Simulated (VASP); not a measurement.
A run of VASP 6.6.1 is set up as follows.

The input INCAR:

```
SYSTEM = AlP
PREC     = Accurate       ! precision mode
ENCUT    = 500            ! plane-wave cutoff, eV
EDIFF    = 1E-6           ! SCF threshold, eV
ISMEAR   = 0              ! smearing method
SIGMA    = 0.02           ! smearing width, eV
LREAL    = .False.        ! projectors in reciprocal space
LASPH    = .True.         ! aspherical terms in the spheres
NELM     = 120            ! most SCF steps
ALGO     = Normal         ! electronic algorithm
ISIF     = 2              ! what is computed and relaxed
LWAVE    = .False.        ! write WAVECAR
LCHARG   = .False.        ! write CHGCAR
NBANDS   = 11             ! bands
GGA_COMPAT= .False.
```

The input KPOINTS:

```
regular mesh
0
Gamma
  8 8 8
  0 0 0
```

File POSCAR:

```
AlP
1.0
    0.0000000000      2.7255000000      2.7255000000
    2.7255000000      0.0000000000      2.7255000000
    2.7255000000      2.7255000000      0.0000000000
P Al
1 1
Direct
    0.2500000000      0.2500000000      0.2500000000
    0.0000000000      0.0000000000      0.0000000000
```

Potentials or basis: VASP PAW LDA potentials, release 64 (P, Al).

Launch:

```sh
$ cat potpaw_LDA.64/P/POTCAR potpaw_LDA.64/Al/POTCAR > POTCAR
$ mpirun -np 1 vasp_std > vasp.out
```

Problem. What does it give for the band gap on the k mesh?

Solution. 1.43 eV, indirect (least direct gap 3.16 eV).

Problem. What does it give for the pressure?

Solution. -0.8 GPa.

**The experiment to reproduce.**

A printed reference work, data compilation reports, for a bulk crystal of AlP at 4.2 K: band gap 2.505 eV (indirect).

A measured gap of AlP is 2.505 eV (indirect; 4.2 K; a printed reference work, data compilation); the calculated 1.43 eV misses it by -1.07 eV. The value is that of LDA on a finite k mesh, which can miss the band edges, without temperature or zero-point motion. Semilocal functionals fall short of measured gaps as a rule.

The LDA single point behind this (2 atoms in its input) needed 8.7 s of wall time on one MPI rank of Intel Xeon Platinum 8488C (Sapphire Rapids). The host was shared, so the time is rough.
